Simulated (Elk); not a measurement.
## CeO2 under changes of volume

One of the cells (13.175 Å³/atom); the others are scaled copies at fixed shape and fractional positions:

```
Ce O
1.0
     0.00000    2.70365    2.70365
     2.70365    0.00000    2.70365
     2.70365    2.70365    0.00000
Ce O
1 2
Cartesian
  0.0000 0.0000 0.0000
  4.0555 4.0555 4.0555
  1.3518 1.3518 1.3518
```

- Program: Elk 11.2.3 (patched build)
- Functional: LDA
- Potentials or basis: APW+lo converged
- rgkmax: 10
- k mesh: 9 × 9 × 9
- Occupations: fermi-dirac, width 0.05 eV
- Spin: collinear spin, ferromagnetic start
- Seed fields in the spheres: [1.0, 0.0, 0.0] a.u.

| volume (Å³/atom) | energy over the lowest point (meV/atom) | gap on the mesh (eV) |
| --- | --- | --- |
| 12.385 | 9.81 | 2.21 |
| 12.648 | 1.17 | 2.15 |
| 12.912 | 0.00 | 2.10 |
| 13.175 | 5.55 | 2.04 |
| 13.439 | ? | ? |
| 13.702 | 33.98 | 1.92 |
| 13.966 | 55.69 | 1.86 |

Question: What does the run at 13.439 Å³/atom give?

Answer: Energy over the lowest point 17.08 meV/atom; gap on the mesh 1.98 eV.

Worked out: A Birch-Murnaghan fit of order 3 (a polynomial in V^(-2/3)) to the other rows has its minimum at 12.82 Å³/atom with B0 = V·E''(V) = 206 GPa and B' = 4.5. It gives 17.12 meV/atom at 13.439 Å³/atom, against the run's 17.08. A straight line through the other rows of the gap, of slope -2.91 eV per unit of ln V, gives 1.98 eV, against the run's 1.98.

Energies are extrapolated to zero smearing.

Caveats: no other magnetic states were tried; the magnetic or orbital state may not be the lowest; spin-orbit coupling is left out, which moves the levels of the heavy elements; an odd mesh through Γ misses points on the zone boundary, where band edges often lie; without U or exact exchange the f levels are misplaced, which can shift volumes; some core charge leaks from the spheres.

Timing: 7 timed runs behind this (LDA equation of state; inputs of 3 atoms) took 3.9 to 4.7 min of wall time each (median 4.2 min), on 4 threads of Arm Neoverse V2. Launch command: `OMP_NUM_THREADS=4 elk`. The hosts were shared, so the times are rough.
